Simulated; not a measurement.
**MnSe under changes of volume**

One of the cells (20.443 Å³/atom); the others are scaled copies at fixed shape and fractional positions:

```xyz
2
Lattice="0.0000 2.7343 2.7343 2.7343 0.0000 2.7343 2.7343 2.7343 0.0000" Properties=species:S:1:pos:R:3 pbc="T T T"
Se    2.7343    2.7343    2.7343
Mn    0.0000    0.0000    0.0000
```

The cell is a database's computed one.

| Item | Value |
| --- | --- |
| Program | unnamed code |
| Functional | rPW86-PBE |
| Potentials or basis | built-in PAW |
| Cutoff | 420 eV (not typed: the program's choice for these potentials) |
| k mesh | 8 × 8 × 8 |
| Occupations | fermi-dirac, width 0.05 eV |
| Spin | collinear spin, ferromagnetic start |
| Starting moments | [0.0, 4.0] μB |

```csv
volume (Å³/atom),energy over the lowest point (meV/atom),pressure (GPa),moment (μB per cell)
19.216,26.62,5.4,4.59
19.625,?,?,?
20.034,5.93,2.5,4.66
20.443,1.17,1.1,4.67
20.851,0.00,-0.1,4.69
21.260,1.68,-1.0,4.72
21.669,5.58,-1.9,4.76
```

**Question.** What does the run at 19.625 Å³/atom give?

**Answer.** Energy over the lowest point 14.45 meV/atom; pressure 3.9 GPa; moment 4.63 μB per cell.

Worked out: A Birch-Murnaghan fit of order 3 (a polynomial in V^(-2/3)) to the other rows has its minimum at 20.82 Å³/atom with B0 = V·E''(V) = 57 GPa and B' = 5.9. It gives 14.10 meV/atom at 19.625 Å³/atom, against the run's 14.45, and -dE/dV = 4.0 GPa, against 3.9. A parabola through the other rows of the moment, of slope 0.0623 μB per Å³/atom there, gives 4.62 μB, against the run's 4.63.

Energies are extrapolated to zero smearing.

Caveats: a cell with one magnetic atom can't hold antiferromagnetic order, which such compounds often take; the PAW data sets come from PBE, with cores solved anew for the run's functional, which leaves a small shift of forces and pressure.

Time and hardware: 7 timed runs behind this (rPW86-PBE single point; inputs of 2 atoms) took 2.4 to 3.1 s of wall time each (median 2.7 s), on 2 threads of Arm Neoverse V1. Launch command: `dft run input.yaml --threads 2 --pin off --max-ram 5120MiB --backend cpu --events-out ev --progress --plain --runs-dir out`. The hosts were shared, and the program was a development build.
